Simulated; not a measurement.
What is wrong with this input? (SiO$_{2}$)

The input below was meant for crystalline SiO$_{2}$, with r2SCAN, plane waves and PAW.

```yaml
crystal:
  lattice:
    - [-2.37405, 2.37405, 3.744]
    - [2.37405, -2.37405, 3.744]
    - [2.37405, 2.37405, -3.744]
  atoms:
    - { symbol: Si, position: [0.0, 0.0, 0.0] }
    - { symbol: Si, position: [0.75, 0.25, 0.5] }
    - { symbol: O, position: [0.99838, 0.625, 0.87338] }
    - { symbol: O, position: [0.375, 0.24838, 0.37338] }
    - { symbol: O, position: [0.75162, 0.125, 0.12662] }
    - { symbol: O, position: [0.875, 0.00162, 0.62662] }
basis:
  ecutwfc: 500
kpoints:
  mp_grid: { grid: [8, 8, 8] }
hamiltonian:
  xc: r2scan
scf:
  occupations: { method: gaussian, width: 0.02 }
output:
  forces: true
  stress: true
  eigenvalues: true
magnetization:
  spin_orbit: true
```

Command:

```bash
dft run input.yaml --threads 1 --pin off --max-ram 2560MiB --backend cpu --events-out ev --progress --plain --runs-dir out
```

Output, shortened:

```text
Error: inconsistent input (magnetization.spin_orbit, magnetization.noncollinear): true requires noncollinear: true — spin–orbit coupling acts on 2-spinor wavefunctions; set both flags
```

**Question.** Why did this happen?

**Answer.** The fault is spin-orbit coupling without non-collinear spin. The coupling acts on two-component spinors. The cure is the spin-orbit key removed, as no coupling was intended (to keep it, non-collinear spin must be switched on).

Mended input, as a difference:

```diff
-magnetization:
-  spin_orbit: true
```

Result of the mended run: a gap on the mesh of 6.70 eV, a pressure of -1.32 GPa.

The mended run took 13 s on 1 thread of Intel(R) Xeon(R) 6975P-C (Granite Rapids), with other jobs on the host, peak memory 0.6 GiB.

This form isn't the usual stable structure of the compound.